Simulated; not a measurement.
La: the effect of target pressure

La:

```
La
1.0
    -2.12383    2.12383    2.12383
     2.12383   -2.12383    2.12383
     2.12383    2.12383   -2.12383
La
1
Direct
  0.00000 0.00000 0.00000
```

This isn't the form of La at room conditions, which is double hcp.

Alike in all runs:

```yaml
Program: an electronic-structure code
Task: relaxation of cell and atoms
Functional: PBEsol
Potentials_or_basis: built-in PAW
Cutoff: "420 eV (not typed: the program's choice for these potentials)"
k_mesh: 9 × 9 × 9
Occupations: fermi-dirac, width 0.05 eV
Spin: no spin polarisation
```

Each run relaxes the cell or the atoms first.

One run gave: relaxed volume 23.47 Å³/atom. Which target pressure did it use?
A. 0 GPa
B. 2 GPa
C. 10 GPa
D. 30 GPa
E. 20 GPa

E.

```tsv
target pressure	relaxed volume (Å³/atom)
0 GPa	34.49
2 GPa	32.40
5 GPa	29.67
10 GPa	26.78
20 GPa	23.47
30 GPa	21.26
```

Caveats: the plane-wave basis is chosen anew once the cell has moved, so the energies of steps on either side of that aren't comparable; the PAW data sets come from PBE, with cores solved anew for the run's functional, which leaves a small shift of forces and pressure; the volume moved by over 15 % (some runs).

Time and hardware: 6 timed runs behind this (PBEsol cell relaxation) took 1.2 to 1.8 s of wall time each (median 1.5 s), on 2 threads of AMD EPYC 9R45 (Zen 5). Launch command: `dft run input.yaml --threads 2 --pin off --max-ram 5632MiB --backend cpu --events-out ev --progress --plain --runs-dir out`. The hosts were shared, so the times are rough. The program was a development build.
